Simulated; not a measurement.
# KCl: one input, then a changed one

The structure is an experimental refinement, used without relaxation. The listed cell was then made from it by scaling, straining or moving an atom.

First run: DFT, r2SCAN, all-electron LAPW, scalar-relativistic.

Command: `dft run input.yaml --threads 1 --pin off --max-ram 2048MiB --backend cpu --events-out ev --progress --plain --runs-dir out` The run took about 5.5 s on 1 thread of a shared machine.

```yaml
crystal:
  lattice:
    - [0.0, 3.1976323944, 3.1976323944]
    - [3.1976323944, 0.0, 3.1976323944]
    - [3.1976323944, 3.1976323944, 0.0]
  atoms:
    - { symbol: K, position: [0.0, 0.0, 0.0] }
    - { symbol: Cl, position: [0.5, 0.5, 0.5] }
kpoints:
  mp_grid: { grid: [7, 7, 7] }
scf:
  occupations: { method: fermi_dirac, width: 0.03 }
hamiltonian:
  xc: r2scan
  pseudopotentials: { kind: all_electron, lapw: { basis_error: 0.0005 } }
output:
  forces: true
  stress: true
  eigenvalues: true
```

Result: converged; pressure -0.83 GPa; gap on the k mesh 5.66 eV (the mesh can miss the band edges); 6 SCF iterations.

The input is then changed:

```diff
@@ -10,5 +10,5 @@
   mp_grid: { grid: [7, 7, 7] }
 scf:
-  occupations: { method: fermi_dirac, width: 0.03 }
+  occupations: { method: gaussian, width: 0.005 }
 hamiltonian:
   xc: r2scan
```

Question: Predict the outcome of the changed run.

Answer: It converged; energy at zero smearing 0.0 meV/atom from the first run; pressure -0.83 GPa; gap on the k mesh 5.66 eV (the mesh can miss the band edges); 6 SCF iterations.

The results part of its log:

```
SCF 1 converged in 6 iterations: F = -28956.483009 eV  dr2 = 4.19e-10
SCF converged after 6 iterations
Free energy (F): -28956.483009 eV
Harris-Foulkes:  -28956.483009 eV  (|F-HF|=5.78e-10)
Internal energy: -28956.483009 eV  (E = F + TS)
E sigma→0 (E₀):  -28956.483009 eV
Fermi energy:    3.369408 eV
--- Per-component energies (eV) ---
  E_band       = -1741.509557
  E_kinetic    = 29133.127069
  E_xc         = -1689.523051
  E_electrostatic = -56400.087027  (all electrons and nuclei)
  E_smearing   = -0.000000  (= −TS)
  E_closure    = 0.000000  (closes the sum)
  Σ components = -28956.483009   (vs F -28956.483009, Δ=0.00e0)
  Basis errors (estimates in eV, not in F): energy 3.1e-4 per atom: plane waves 2.9e-4 (1.5e-4 summed), levels above the bands 0.0e0, relativity 4.6e-8, radial functions 2.6e-5, core shells 4.4e-7; eigenvalues (radial functions only) 4.4e-6; not estimated: angular momenta, meshes, grids; target (lapw.basis_error) 5.0e-4; muffin-tin radii Cl 1.580 Å, K 1.617 Å
--- Forces (eV/Å), atoms counted from 1 ---
  atom   1  K     -0.00000000     0.00000000     0.00000000
  atom   2  Cl     0.00000000    -0.00000000     0.00000000
  max |Σ_I F_I| component: 5.31e-30 eV/Å
--- Stress (GPa, compression-positive) ---
       -0.831489       0.000000       0.000000
        0.000000      -0.831489      -0.000000
        0.000000      -0.000000      -0.831489
  P = ⅓ Tr σ = -0.8315 GPa (-8.315 kbar)
--- Band table (eV; the first three rows and the last of 20) ---
  k-point 0: bands = ["-247.3845", "-184.1355", "-184.1355", "-184.1355", "-27.8123", "-12.0767", "-10.4931", "-10.4931", "-10.4931", "0.5392", "0.5392", "0.5392", "6.1996", "9.5323", "9.5323", "9.5323"]
  k-point 1: bands = ["-247.3845", "-184.1355", "-184.1355", "-184.1355", "-27.8108", "-12.1052", "-10.4945", "-10.4945", "-10.4550", "0.3237", "0.4827", "0.4827", "6.6575", "9.3452", "9.7835", "9.7835"]
  k-point 2: bands = ["-247.3845", "-184.1355", "-184.1355", "-184.1355", "-27.8074", "-12.1651", "-10.4975", "-10.4975", "-10.3734", "-0.0944", "0.3606", "0.3606", "7.6750", "9.2292", "10.4859", "10.4859"]
  k-point 19: bands = ["-247.3845", "-184.1355", "-184.1355", "-184.1355", "-27.8020", "-12.0735", "-10.5780", "-10.5490", "-10.4232", "0.0047", "0.0566", "0.2039", "8.7396", "9.4155", "10.7061", "11.1003"]
```
